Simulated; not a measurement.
AlV under pressure: fit and missing row

AlV, Cmmm, a = 3.546 Å, b = 3.953 Å, c = 4.065 Å. The structure is a Materials Project entry; whether it is the stable form wasn't checked. The program: PBE, PAW, 420 eV, Γ-centred 16×16×10 mesh on 2 atoms, Gaussian smearing 0.10 eV; no spin polarisation. Cell and atoms are relaxed at each pressure, and no other structure is tried, so the rows at high pressure may lie past a change of phase.

```
V (Å³/atom) P (GPa)
     11.775    39.97
     12.744    19.99
          ?     9.96
     13.789     4.98
     14.053     2.00
     14.244     0.01
     14.451    -2.00
```

Q: Take V0 = 14.244 Å³/atom, count pressures from its P0 = 0.01 GPa, fit the third-order Birch–Murnaghan form to the other rows, and predict the missing volume.

A: With the Eulerian strain f = ½[(V0/V)^(2/3) − 1] and y = (P − P0)/[3f(1 + 2f)^(5/2)], the form is the line y = B0 + 1.5 B0 (B0′ − 4) f. Rows (f, y): 0.06765, 143.4; 0.03850, 143.7; 0.01094, 143.5; 0.00452, 143.5; -0.00479, 143.3. Means f = 0.02336, y = 143.48; Σ(Δf)² = 0.003492, ΣΔfΔy = 0.004229; the slope is their ratio. y = 143.5 + 1.211 f GPa, so B0 = 143.5 GPa and B0′ = 4 + 2 × (1.211)/(3 × 143.5) = 4.01. P = 9.96 GPa is met at f = 0.02086 (y = 143.53), so V = V0 (1 + 2f)^(−3/2) = 13.397 Å³/atom. The run gave 13.398 Å³/atom, so the fit is 0.001 Å³/atom too low, within the rms miss on the fitted rows (0.001 Å³/atom).

The mesh isn't the same in all rows (16×16×10, 16×16×12).

Time and hardware: 7 of the runs behind this (inputs of 2 atoms) took 15 to 21 s of wall time each (median 16 s), on 1 to 2 threads of Intel Xeon Platinum 8375C (Ice Lake), where recorded. Of these: PBE cell relaxation, 18 s on 2 threads. Launch command of the longest: `dft run input.yaml --threads 1 --pin off --max-ram 1331MiB --backend cpu --events-out ev --progress --plain --runs-dir out`. Some hosts were shared with other jobs. The program was a development build.
